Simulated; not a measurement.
# TiSe2 (P-3m1): band structure with HISS

Aim: the band structure of TiSe2 with HISS.

The COD entry that gives the cell may itself be a prediction, so a difference from it is no test against experiment.

Everything below comes from runs of the program. Logs are shortened: lines on timing, memory, paths and dates and some standing lists are left out, and cuts for length are marked.

## 1. Starting point

The structure is trigonal, space group P-3m1 (No. 164). Conventional cell: a = 3.536 Å, b = 3.536 Å, c = 6.004 Å, α = 90.00°, β = 90.00°, γ = 120.00°. Se (site symmetry 3m) is surrounded by 3 Ti at 2.55 Å. Ti (site symmetry -3m) is surrounded by 6 Se at 2.55 Å.

## 2. Band structure, HISS

input.yaml reads:

```yaml
crystal:
  lattice:
    - [3.536, 0.0, 0.0]
    - [-1.768, 3.0622658278, 0.0]
    - [0.0, 0.0, 6.004]
  atoms:
    - { symbol: Se, position: [0.6666666667, 0.3333333333, 0.7448] }
    - { symbol: Se, position: [0.3333333333, 0.6666666667, 0.2552] }
    - { symbol: Ti, position: [0.0, 0.0, 0.0] }
hamiltonian:
  xc: hiss
  pseudopotentials: { kind: paw }
kpoints:
  mp_grid: { grid: [5, 5, 3] }
  band_path:
    path:
      - [[0.0, 0.0, 0.0], [0.5, 0.0, 0.0], [0.3333333333, 0.3333333333, 0.0], [0.0, 0.0, 0.0], [0.0, 0.0, 0.5], [0.5, 0.0, 0.5], [0.3333333333, 0.3333333333, 0.5], [0.0, 0.0, 0.5]]
      - [[0.5, 0.0, 0.5], [0.5, 0.0, 0.0]]
      - [[0.3333333333, 0.3333333333, 0.0], [0.3333333333, 0.3333333333, 0.5]]
    npoints: 4
scf:
  occupations: { method: fermi_dirac, width: 0.05 }
  exx: { singularity: none }
  n_extra_bands: 7
output:
  forces: true
  stress: true
  eigenvalues: true
  fatbands: false
```

Potentials or basis: built-in PAW.

On the command line:

```
$ dft run input.yaml --threads 2 --pin off --max-ram 5632MiB --backend cpu --events-out ev --progress --plain --runs-dir out
```

The log of the run:

```text
Warning: output.stress: scf.convergence.dr2_threshold = 1e-7 eV (the SCF's general default) is looser than the 3e-10 eV advised for a printed stress (1e-10 eV for each atom of the cell: 3). What an SCF threshold leaves in a stress goes as its square root, and in the free energy as the threshold itself, and one threshold admits the most on a small cell: of the crystals measured, under no hybrid functional and no lock of the moments, on runs that ended without the residual-converged pass, on stresses that held no estimate of that error, the worst erred by over 100 MPa in a component at 1e-7 eV an atom and by under 5 at 1e-10. Set scf.convergence.dr2_threshold to 3e-10 eV or tighter. The threshold is an SCF's pass mark: one that does not reach it within its budget of iterations ends unconverged, or closes short of it on a stop that the run arms, and scf.convergence.dr2_threshold's page says what that costs each kind of run
Warning: output.stress: scf.exx.energy_threshold = 1e-6 eV is looser than the 3e-8 eV advised for a stress under a hybrid functional (1e-8 eV for each atom of the cell: 3). Every SCF of the exchange loop can meet its threshold on dr2 while the loop round them stops early: no threshold on dr2 bounds what that leaves in the stress. Set scf.exx.energy_threshold to 3e-8 eV or tighter. The threshold is the loop's pass mark: a loop that does not reach it within its budget of cycles ends unconverged, and scf.exx.energy_threshold's page has the law
Warning: RAYON_NUM_THREADS=2 ignored (pool sized by the plan → 2); use --threads N
scf.n_extra_bands = 7 over 22 filled bands (N_el = 44.0): the run solves 29 bands
Engine: dft, x86_64-unknown-linux-gnu
Pseudopotentials: kind: paw
Pseudopotential: Se, paw, valence charge 16, recommended cutoff 420 eV (normal), Se.paw
Pseudopotential: Ti, paw, valence charge 12, recommended cutoff 420 eV (normal), Ti.paw
Functional definition: HISS
  parameter a = 0.6
  parameter omega_sr = 0.84/bohr
  parameter omega_lr = 0.20/bohr
  exchange = wpbe_x - a*(pbe_x_sr(omega_lr) - pbe_x_sr(omega_sr)) + a*(exact_x_sr(omega_lr) - exact_x_sr(omega_sr))
  correlation = pbe_c
Crystal: 3 atoms, lattice volume = 65.012 Å³
Basis set: ecut = 420 eV, 1287 PW (Γ), exchange–correlation on 48×48×90 points (8 copies of the dense FFT grid, shifted against one another)
Bands: 29, of which v1, the nominal top of the filled ones, is band 22 counted from 1 (21 counted from 0)
Symmetry: 12 space group operations
Space group: P-3m1 (ITA 164), of the structure as read, at distance tolerance 4.0e-5 Å
k-points: 12 of 75
Non-local potential: Se, projectors of the file, l = 0: 2, l = 1: 2, l = 2: 3, l = 3: 1
Non-local potential: Ti, projectors of the file, l = 0: 3, l = 1: 2, l = 2: 3, l = 3: 1
PAW form: soft (Blöchl's): semilocal exchange-correlation on the pseudo side does not see the compensation charge
PAW frozen core: Se, regenerated for the run's functional, and the local potential with it (the file was generated under x = pbe(κ = 0.804, μ = 0.2195149727645171), c = pbe(β = 0.06672455060314922))
PAW frozen core: Ti, regenerated for the run's functional, and the local potential with it (the file was generated under x = pbe(κ = 0.804, μ = 0.2195149727645171), c = pbe(β = 0.06672455060314922))
PAW one-centre angular grid: Se, 590 points (default); XC on 64 Gauss nodes
PAW one-centre angular grid: Ti, 590 points (default); XC on 64 Gauss nodes
Initial density: superposition of atomic densities (neutral atoms: chi_scale 0, normalization atom), corrected by the library's trained network
Initial wavefunctions: pseudopotential atomic-orbital guess
Functional: x = wpbeh, c = pbe(β = 0.06672455060314922), warm-up for x = wpbeh + 0.6 (exact − pbe) at middle range (ω = 1.5873699446856468 to 0.37794522492515403 Å⁻¹), c = pbe(β = 0.06672455060314922)
SCF iter   1: F=—  HF=-13441.370356 eV  |F-HF|=—  |Δ(HF+E_count)|=         —  Δρ=1.88e-3  dr2=1.39e-3  ethr=1.77e-3  ⟨swp⟩=6.8  Hψ=1279  notcnv=0
preconditioner: auto → none  [insulator: Δε(μ)=0.179 eV  Ē_g=8.616 eV  σ=0.050 eV  W_gap=0.71  n_scr=22 (ndim 8)  ℏωp=18.4 eV  f_vac=0.032  D(μ)=1.10/eV (n_scr^D=2)]
SCF iter   2: F=—  HF=-13441.371253 eV  |F-HF|=—  |Δ(HF+E_count)|=   8.97e-4  Δρ=9.71e-4  dr2=2.71e-4  ethr=3.16e-6  ⟨swp⟩=4.0  Hψ=1017  notcnv=0
SCF iter   3: F=—  HF=-13441.371472 eV  |F-HF|=—  |Δ(HF+E_count)|=   2.19e-4  Δρ=4.07e-4  dr2=1.07e-4  ethr=6.17e-7  ⟨swp⟩=3.0  Hψ=722  notcnv=0
SCF iter   4: F=—  HF=-13441.371550 eV  |F-HF|=—  |Δ(HF+E_count)|=   7.80e-5  Δρ=6.21e-4  dr2=5.49e-4  ethr=2.42e-7  ⟨swp⟩=3.9  Hψ=756  notcnv=0  recentre
SCF iter   5: F=—  HF=-13441.371487 eV  |F-HF|=—  |Δ(HF+E_count)|=   6.32e-5  Δρ=1.78e-4  dr2=2.42e-5  ethr=2.42e-7  ⟨swp⟩=3.8  Hψ=722  notcnv=0
iter 6 solved again at ethr=1.61e-9 eV; its pass at ethr=5.51e-8 eV (dr2=7.08e-7 eV) is discarded
SCF iter   6: F=—  HF=-13441.371491 eV  |F-HF|=—  |Δ(HF+E_count)|=   3.94e-6  Δρ=3.74e-5  dr2=6.90e-7  ethr=1.61e-9  ⟨swp⟩=4.0  Hψ=1445  notcnv=0
SCF iter   7: F=—  HF=-13441.371491 eV  |F-HF|=—  |Δ(HF+E_count)|=   3.82e-7  Δρ=4.74e-6  dr2=4.73e-9  ethr=1.57e-9  ⟨swp⟩=3.0  Hψ=728  notcnv=0
SCF iter   8: F=-13441.371491 eV  HF=-13441.371491 eV  |F-HF|=8.00e-11  |Δ(HF+E_count)|=   9.97e-9  Δρ=9.84e-7  dr2=3.82e-10  ethr=1.07e-11  ⟨swp⟩=4.3  Hψ=936  notcnv=0
SCF 1 converged in 8 iterations: F = -13441.371491 eV  dr2 = 3.82e-10
Initial density: handed on by an earlier stage of this run
Initial wavefunctions: those handed on with the density
Functional: x = wpbeh + 0.6 (exact − pbe) at middle range (ω = 1.5873699446856468 to 0.37794522492515403 Å⁻¹), c = pbe(β = 0.06672455060314922)
Exchange kernel: α = 0.0000 at short range, 0.6000 at middle range (ω = 1.5874, 0.3779 Å⁻¹), several ranges, finite q→0 limit: no correction, no radius, q-mesh 5×5×3, nearest image of the exchange supercell L = 17.68 Å, pair-density grid 18×18×30, without the augmentation charges, whose exchange is taken in its separable form by FFT convolution over the k-point mesh (sized by the pseudopotential files, 24×24×45 at the most), smooth part of the exact exchange by density-matrix convolution
[... 19 lines left out ...]
SCF iter  16: F=-13444.842223 eV  HF=-13444.842246 eV  |F-HF|=2.31e-5  |Δ(HF+E_count)|=   2.53e-5  Δρ=1.46e-4  dr2=2.47e-5  ethr=5.13e-7  ⟨swp⟩=2.2  Hψ=619  notcnv=0
SCF 2 stopped early in 16 iterations: F = -13444.842223 eV  dr2 = 2.47e-5
  Residual-converged pass: ⟨swp⟩=4.4  Hψ=1108  notcnv=0  max |occ|·‖R‖ = 6.7e-6 eV (tolerance 6.7e-6 eV)  dr2=2.43e-5  dr2_onsite=1.46e-6  max |Δocc| = 4.7e-8
hybrid outer 1: dexx = +1.323e-1 eV, tail = 1.39e-3 eV
Exchange kernel: α = 0.0000 at short range, 0.6000 at middle range (ω = 1.5874, 0.3779 Å⁻¹), several ranges, finite q→0 limit: no correction, no radius, q-mesh 5×5×3, nearest image of the exchange supercell L = 17.68 Å, pair-density grid 18×18×30, without the augmentation charges, whose exchange is taken in its separable form by FFT convolution over the k-point mesh (sized by the pseudopotential files, 24×24×45 at the most), smooth part of the exact exchange by density-matrix convolution
Frozen-core exchange: fock
SCF iter   1: F=—  HF=-13444.842360 eV  |F-HF|=—  |Δ(HF+E_count)|=         —  Δρ=1.38e-4  dr2=1.65e-5  ethr=1.58e-5  ⟨swp⟩=3.8  Hψ=723  notcnv=0
preconditioner: auto → none  [insulator: Δε(μ)=0.285 eV  Ē_g=10.630 eV  σ=0.050 eV  W_gap=0.87  n_scr=22 (ndim 8)  ℏωp=18.4 eV  f_vac=0.034  D(μ)=0.20/eV (n_scr^D=0)]
SCF iter   2: F=—  HF=-13444.842384 eV  |F-HF|=—  |Δ(HF+E_count)|=   2.42e-5  Δρ=8.98e-5  dr2=3.77e-6  ethr=3.17e-8  ⟨swp⟩=4.0  Hψ=1147  notcnv=0
SCF iter   3: F=—  HF=-13444.842385 eV  |F-HF|=—  |Δ(HF+E_count)|=   7.58e-7  Δρ=5.38e-5  dr2=3.19e-6  ethr=8.08e-9  ⟨swp⟩=3.2  Hψ=694  notcnv=0  defer=1
SCF iter   4: F=—  HF=-13444.842385 eV  |F-HF|=—  |Δ(HF+E_count)|=   1.62e-7  Δρ=5.59e-5  dr2=4.29e-6  ethr=6.92e-9  ⟨swp⟩=3.4  Hψ=718  notcnv=0
SCF iter   5: F=—  HF=-13444.842384 eV  |F-HF|=—  |Δ(HF+E_count)|=   8.23e-7  Δρ=7.93e-6  dr2=2.78e-8  ethr=6.92e-9  ⟨swp⟩=2.4  Hψ=625  notcnv=0
SCF iter   6: F=—  HF=-13444.842384 eV  |F-HF|=—  |Δ(HF+E_count)|=   7.13e-9  Δρ=4.14e-6  dr2=2.26e-8  ethr=5.75e-11  ⟨swp⟩=4.2  Hψ=1058  notcnv=0
SCF iter   7: F=-13444.842384 eV  HF=-13444.842384 eV  |F-HF|=3.57e-10  |Δ(HF+E_count)|=   5.20e-9  Δρ=7.53e-7  dr2=4.83e-10  ethr=4.84e-11  ⟨swp⟩=3.4  Hψ=687  notcnv=0  defer=2
SCF 3 converged in 7 iterations: F = -13444.842384 eV  dr2 = 4.83e-10
  Residual-converged pass: ⟨swp⟩=3.8  Hψ=960  notcnv=0  max |occ|·‖R‖ = 2.6e-7 eV (tolerance 2.7e-7 eV)  dr2=5.29e-10  dr2_onsite=2.87e-11  max |Δocc| = 1.8e-12
hybrid outer 2: dexx = +1.332e-5 eV, tail = 4.10e-7 eV, Δε = 6.70e-3 eV (about 2.44e-4 eV left of the loop's levels), ΔF = 6.83e-2 eV/Å (tail 1.12e-2)
Exchange kernel: α = 0.0000 at short range, 0.6000 at middle range (ω = 1.5874, 0.3779 Å⁻¹), several ranges, finite q→0 limit: no correction, no radius, q-mesh 5×5×3, nearest image of the exchange supercell L = 17.68 Å, pair-density grid 18×18×30, without the augmentation charges, whose exchange is taken in its separable form by FFT convolution over the k-point mesh (sized by the pseudopotential files, 24×24×45 at the most), smooth part of the exact exchange by density-matrix convolution
Frozen-core exchange: fock
SCF iter   1: F=—  HF=-13444.842385 eV  |F-HF|=—  |Δ(HF+E_count)|=         —  Δρ=6.83e-6  dr2=4.56e-8  ethr=4.66e-9  ⟨swp⟩=6.9  Hψ=806  notcnv=0
SCF iter   2: F=—  HF=-13444.842385 eV  |F-HF|=—  |Δ(HF+E_count)|=   2.45e-8  Δρ=7.48e-6  dr2=7.29e-8  ethr=9.15e-11  ⟨swp⟩=4.2  Hψ=823  notcnv=0
SCF iter   3: F=—  HF=-13444.842385 eV  |F-HF|=—  |Δ(HF+E_count)|=   7.74e-9  Δρ=3.21e-6  dr2=7.02e-9  ethr=9.15e-11  ⟨swp⟩=3.6  Hψ=678  notcnv=0  defer=1
SCF iter   4: F=-13444.842385 eV  HF=-13444.842385 eV  |F-HF|=2.69e-10  |Δ(HF+E_count)|=   1.15e-9  Δρ=8.11e-7  dr2=3.75e-10  ethr=1.50e-11  ⟨swp⟩=3.4  Hψ=659  notcnv=0  defer=7
SCF 4 converged in 4 iterations: F = -13444.842385 eV  dr2 = 3.75e-10
  Residual-converged pass: ⟨swp⟩=4.0  Hψ=938  notcnv=0  max |occ|·‖R‖ = 2.6e-7 eV (tolerance 2.7e-7 eV)  dr2=4.14e-10  dr2_onsite=4.53e-11  max |Δocc| = 2.6e-12
hybrid outer 3: dexx = +2.612e-8 eV, tail = 1.57e-9 eV, Δε = 3.37e-4 eV (about 3.33e-5 eV left of the loop's levels), ΔF = 7.29e-4 eV/Å (tail 4.78e-4)
NSCF: frozen V_eff on 39 k-points
hybrid SCF converged: 3 outer / 27 inner (+8 warm-up), last move |dexx| = 2.61e-8 eV, tail = 1.57e-9 eV
Stability not checked: this state was not tested for a lower state beside it, because the functional holds exact exchange (a hybrid, or Hartree-Fock), whose exchange loop this test does not read (fock_operator; see scf.lower_state_search)
Free energy (F): -13444.842385 eV
Frozen-core exchange: fock
Harris-Foulkes:  -13444.842385 eV  (|F-HF|=2.69e-10)
Internal energy: -13444.840166 eV  (E = F + TS)
E sigma→0 (E₀):  -13444.841275 eV
Entropy (-TS):   -0.002219 eV (-0.740 meV/atom)
Fermi energy:    9.762747 eV
--- Per-component energies (eV) ---
  E_band       = -1077.174428
  E_kinetic    = 508.084347
  E_local      = -5763.706467  (includes V_loc(G=0)·N_el)
  E_nonlocal   = -1192.769048
  E_hartree    = 2781.455577
  E_xc         = -231.616735
  E_vxc        = -244.185401  (∫ρ·V_xc dr)
  E_exx        = -165.656752  (= α·E_x^exact, valence–valence)
  E_paw        = -4779.531872  (= ΣΔE_a)
  E_vpaw       = 383.805333  (= ΣTr[D̂ρ^β])
  E_aug_tail   = -0.001084  (compensation charges beyond the density's cutoff)
  E_ewald      = -4602.646816
  E_core_change = 1.548687  (= ΣΔE_core)
  E_smearing   = -0.002219  (= −TS)
  E_closure    = -0.000001  (closes the sum)
  Σ components = -13444.842385   (vs F -13444.842385, Δ=1.82e-12)
--- Forces (eV/Å), atoms counted from 1 ---
  atom   1  Se     0.00000000     0.00000000     0.51153801
  atom   2  Se    -0.00000000    -0.00000000    -0.51153801
  atom   3  Ti     0.00000000    -0.00000000     0.00000000
  max |Σ_I F_I| component: 5.78e-19 eV/Å
--- Stress (GPa, compression-positive) ---
        0.738100       0.000000      -0.000000
       -0.000000       0.738100      -0.000000
       -0.000000      -0.000000      -1.578493
  P = ⅓ Tr σ = -0.0341 GPa (-0.341 kbar)
--- Band table (eV; the first three rows and the last of 12) ---
  k-point 0: bands = ["-55.0806", "-41.8600", "-41.8600", "-41.8599", "-41.8599", "-41.8529", "-41.8529", "-41.8520", "-41.8520", "-41.8513", "-41.8506", "-29.5820", "-29.5230", "-29.5230", "-7.3406", "-5.5066", "2.8223", "6.1486", "6.1486", "9.3102", "9.6504", "9.6504", "10.5253", "10.5253", "10.9124", "13.3458", "13.3458", "15.9026", "16.3649"]
  k-point 1: bands = ["-55.0806", "-41.8605", "-41.8605", "-41.8593", "-41.8593", "-41.8529", "-41.8529", "-41.8520", "-41.8520", "-41.8511", "-41.8507", "-29.5820", "-29.5230", "-29.5230", "-7.0453", "-5.9824", "3.9940", "6.1921", "6.1921", "7.1580", "9.4680", "9.4680", "10.5210", "10.5210", "11.4637", "13.6173", "13.6173", "16.2403", "17.8087"]
  k-point 2: bands = ["-55.0764", "-41.8603", "-41.8599", "-41.8594", "-41.8590", "-41.8531", "-41.8525", "-41.8522", "-41.8516", "-41.8507", "-41.8501", "-29.5733", "-29.5695", "-29.5339", "-6.8225", "-5.3536", "3.4764", "5.3152", "6.2261", "6.6721", "8.3382", "8.7267", "10.4857", "11.5465", "11.5702", "12.9429", "13.2006", "17.4834", "18.1201"]
  k-point 11: bands = ["-55.0675", "-41.8604", "-41.8592", "-41.8588", "-41.8581", "-41.8529", "-41.8525", "-41.8518", "-41.8513", "-41.8493", "-41.8490", "-29.6420", "-29.5839", "-29.5529", "-5.2731", "-5.0946", "3.4404", "4.0509", "5.4377", "5.7393", "6.3350", "6.8339", "10.9169", "11.7608", "11.9669", "12.6945", "13.5997", "16.5883", "18.0482"]
```

It took 1.8 min on 2 threads of AMD EPYC 9R45 (Zen 5), shared host; peak memory 1.4 GiB.

What came out:

```yaml
Free_energy: -13444.8424 eV
Pressure: 0.0 GPa
Largest_force: 0.512 eV/Å
Band_gap_on_the_k_mesh: 0.29 eV, indirect (least direct gap 0.87 eV)
Band_gap_along_the_path: 0.19 eV, indirect (least direct gap 0.87 eV)
```

Forces on the atoms (eV/Å):
```
Se   0.000  0.000  0.512
Se   0.000  0.000 -0.512
Ti   0.000  0.000  0.000
```

Levels at the corners of the path, in eV from the valence-band top:
```
point  band 19  band 20  band 21  band 22  band 23  band 24  band 25  band 26
    Γ    -3.50    -0.34     0.00     0.00     0.87     0.87     1.26     3.70
    M    -3.78    -3.75    -3.47    -2.24     0.40     2.04     2.60     3.51
    K    -5.22    -3.64    -3.64    -3.46     1.82     2.31     2.31     2.77
    Γ    -3.50    -0.34     0.00     0.00     0.87     0.87     1.26     3.70
    A    -3.44    -3.44    -0.24    -0.24     0.87     0.87     1.89     4.06
    L    -3.83    -3.70    -2.04    -1.81     0.19     2.00     2.54     3.49
    H    -5.09    -4.25    -3.16    -3.16     1.85     1.98     1.98     3.66
    A    -3.44    -3.44    -0.24    -0.24     0.87     0.87     1.89     4.06
    L    -3.83    -3.70    -2.04    -1.81     0.19     2.00     2.54     3.49
    M    -3.78    -3.75    -3.47    -2.24     0.40     2.04     2.60     3.51
    K    -5.22    -3.64    -3.64    -3.46     1.82     2.31     2.31     2.77
    H    -5.09    -4.25    -3.16    -3.16     1.85     1.98     1.98     3.66
```

Caveat: the k mesh misses the band edges, so the gap on the mesh is wider than the one along the path; the PAW data sets come from PBE, with cores solved anew for the run's functional, which leaves a small shift of forces and pressure; the thresholds are loose for stress.

## 3. The reference run

An earlier run on the cell as given: functional PBE; potentials or basis built-in PAW; cutoff 420 eV (not typed: the program's choice for these potentials); k mesh 9 × 9 × 5; occupations fermi-dirac, width 0.05 eV; no spin polarisation.

- Pressure: 1.5 GPa
- Largest force: 0.072 eV/Å
- Band gap on the k mesh: none (metal or under the smearing width)
